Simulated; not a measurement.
Gradients around a point defect in CdO with Pb replacing Cd

Defect: Pb replacing Cd, neutral cell, 54 atoms; a supercell of CdO (rock salt type, Fm-3m) built from a COD entry, with the ions relaxed around the defect (PBE).

```cif
data_Cd26PbO27
_symmetry_space_group_name_H-M 'Fm-3m'
_symmetry_Int_Tables_number 225
_cell_length_a 14.0970
_cell_length_b 14.0970
_cell_length_c 14.0970
_cell_angle_alpha 90.000
_cell_angle_beta 90.000
_cell_angle_gamma 90.000
loop_
_atom_site_label
_atom_site_type_symbol
_atom_site_symmetry_multiplicity
_atom_site_Wyckoff_symbol
_atom_site_fract_x
_atom_site_fract_y
_atom_site_fract_z
Pb Pb 4 a 0.0000 0.0000 0.0000
Cd2 Cd 48 h 0.1682 0.1682 0.0000
Cd5 Cd 32 f 0.3333 0.1667 0.1667
Cd15 Cd 24 e 0.5000 0.5000 0.3344
O28 O 32 f 0.1664 0.1664 0.1664
O30 O 24 e 0.5000 0.5000 0.1706
O32 O 48 i 0.5000 0.3333 0.3333
O41 O 4 b 0.5000 0.5000 0.5000
```

One atom of each set is listed; the run and its k-mesh use a cell of 54 atoms with edges of 9.97, 9.97, 9.97 Å.

Method: Kohn–Sham DFT, PBE, plane waves and PAW, scalar-relativistic, 420 eV cutoff, Γ-centred 3×3×3 k-points, Fermi–Dirac smearing 0.01 eV.

Conventions: |V_zz| ≥ |V_yy| ≥ |V_xx|, η = (V_xx − V_yy)/V_zz, C_Q = eQV_zz/h.

Moments used: Q(17O) = -25.58 mb. A dash for C_Q marks nuclei without such a moment.

Question: List the sites by distance from the defect with their parameters.

Answer: The run is not spin-polarised.

| site | atoms alike | distance (Å) | V_zz (10²¹ V/m²) | η | C_Q (MHz) |
| --- | --- | --- | --- | --- | --- |
| Pb | 1 | 0.00 | 0.00 | – | – |
| O30 | 6 | 2.40 | 0.22 | 0.00 | -0.138 |
| Cd2 | 12 | 3.35 | 0.79 | 0.23 | – |
| O28 | 8 | 4.06 | -0.024 | 0.00 | 0.015 |
| Cd15 | 6 | 4.71 | -0.82 | 0.00 | – |
| O32 | 12 | 5.25 | -0.48 | 0.85 | 0.297 |
| Cd5 | 8 | 5.76 | 0.049 | 0.00 | – |
| O41 | 1 | 7.05 | 0.00 | – | 0 |

In the pure host every site is cubic and has no gradient, so all of these come from the defect and its images; values under about 0.05 can also be noise of the relaxation.

The impurity has 6 O at 2.40 Å.

The defect repeats with the cell of 54 atoms, so it feels its images. O32, Cd5 and O41 lie about as near to a second image as to the first, so V_zz and η there (zeros too) aren't those beside a lone defect. The relaxation keeps the site symmetry m-3m of the start, so the impurity can't leave its site; a start off the site could end lower. Without spin–orbit coupling the gradients at and beside Pb can be off by some per cent, at some sites by far more. With a gap of 0.4 eV on this mesh, small gradients can still move by 0.1 × 10²¹ V/m² or more as the k-mesh gets denser. The cell keeps the host's lattice, and with the defect in it the PBE pressure is 8 GPa.

The relaxation (5 steps) took 2.5 min of wall time (8.6 min of CPU time) and 5.5 GiB at its peak, on 4 threads of Intel Xeon Platinum 8175M CPU @ 2.50GHz (Skylake/Cascade Lake) (x86_64; 40 cores open to the job, memory cap 8.0 GiB, no GPU), a shared host with a load of 0.7 a core.
